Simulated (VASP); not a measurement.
ZrO2:

```
Zr O
1.0
     5.14870    0.00000    0.00000
     0.00000    5.20230    0.00000
    -0.84776    0.00000    5.25516
Zr O
4 8
Direct
  0.27620 0.46030 0.70900
  0.72380 0.96030 0.79100
  0.72380 0.53970 0.29100
  0.27620 0.03970 0.20900
  0.06940 0.16850 0.84630
  0.93060 0.66850 0.65370
  0.93060 0.83150 0.15370
  0.06940 0.33150 0.34630
  0.44900 0.74410 0.97920
  0.55100 0.24410 0.52080
  0.55100 0.25590 0.02080
  0.44900 0.75590 0.47920
```

* Program: VASP 6.6.1
* Task: relaxation of cell and atoms
* Functional: revPBE
* Potentials or basis: VASP PAW PBE potentials, release 64 (Zr_sv, O)
* Cutoff: 600 eV
* k mesh: 4 × 4 × 4
* Occupations: fermi-dirac, width 0.05 eV
* Spin: no spin polarisation

At the start: pressure 8.1 GPa; volume 11.73 Å³/atom.

Q: Where does the relaxation end?

A: Over 32 steps the energy falls by 12.1 meV/atom and the volume is 12.21 Å³/atom (+4.1 %); space group P2_1/c (No. 14, to 0.05 Å).

Step by step:
```
step  energy change (eV)  largest force (eV/Å)  pressure (GPa)  volume (Å³)
   1              0.0000                0.1498            8.10       140.76
   2              0.1053                0.4911           -9.56       153.20
   3             -0.1262                0.2313           -0.14       145.88
   4             -0.1262                0.2277            0.01       145.77
   5             -0.1331                0.1638            0.04       145.98
   6             -0.1331                0.1555            0.04       145.98
   7             -0.1381                0.0785           -0.09       146.13
   8             -0.1401                0.0709           -0.21       146.30
   9             -0.1411                0.0324            0.32       146.01
  10             -0.1411                0.0348            0.29       146.02
  11             -0.1417                0.0325           -0.10       146.32
  12             -0.1417                0.0297           -0.04       146.27
  13             -0.1421                0.0271           -0.03       146.29
  14             -0.1427                0.0313            0.00       146.34
  15             -0.1431                0.0286            0.01       146.34
  16             -0.1432                0.0503            0.02       146.34
  17             -0.1434                0.0386            0.03       146.36
  18             -0.1438                0.0357            0.05       146.39
  19             -0.1435                0.0736            0.09       146.47
  20             -0.1439                0.0456            0.06       146.41
  21             -0.1442                0.0360           -0.03       146.49
  22             -0.1445                0.0187           -0.28       146.68
  23             -0.1447                0.0194           -0.19       146.62
  24             -0.1449                0.0306            0.05       146.48
  25             -0.1451                0.0217            0.04       146.49
  26             -0.1453                0.0104            0.01       146.51
  27             -0.1453                0.0113            0.02       146.51
  28             -0.1453                0.0089           -0.01       146.53
  29             -0.1453                0.0093           -0.06       146.57
  30             -0.1454                0.0056            0.04       146.51
  31             -0.1454                0.0054            0.04       146.52
  32             -0.1454                0.0019            0.02       146.54
```

Final structure:
```
Zr O
1.0
     5.21766    0.00000   -0.02606
     0.00000    5.26289    0.00000
    -0.88574    0.00000    5.34101
Zr O
4 8
Cartesian
  0.8065 2.3977 3.7878
  3.0826 5.0291 4.1976
  3.5255 2.8652 1.5271
  1.2493 0.2338 1.1173
  -0.4227 0.9270 4.5509
  4.3118 3.5584 3.4345
  4.7546 4.3359 0.7640
  0.0202 1.7044 1.8804
  1.4972 3.9124 5.1867
  2.3919 1.2810 2.7988
  2.8347 1.3505 0.1282
  1.9401 3.9819 2.5162
```

Caveat: the PAW data sets were made with another functional, which shifts forces and pressure a little.

Time and hardware: the revPBE cell relaxation behind this (12 atoms in its input) took 48 min on one MPI rank of AMD EPYC 9R45 (Zen 5). Command: `mpirun -np 1 vasp_std > vasp.out`. The host was shared with other jobs.
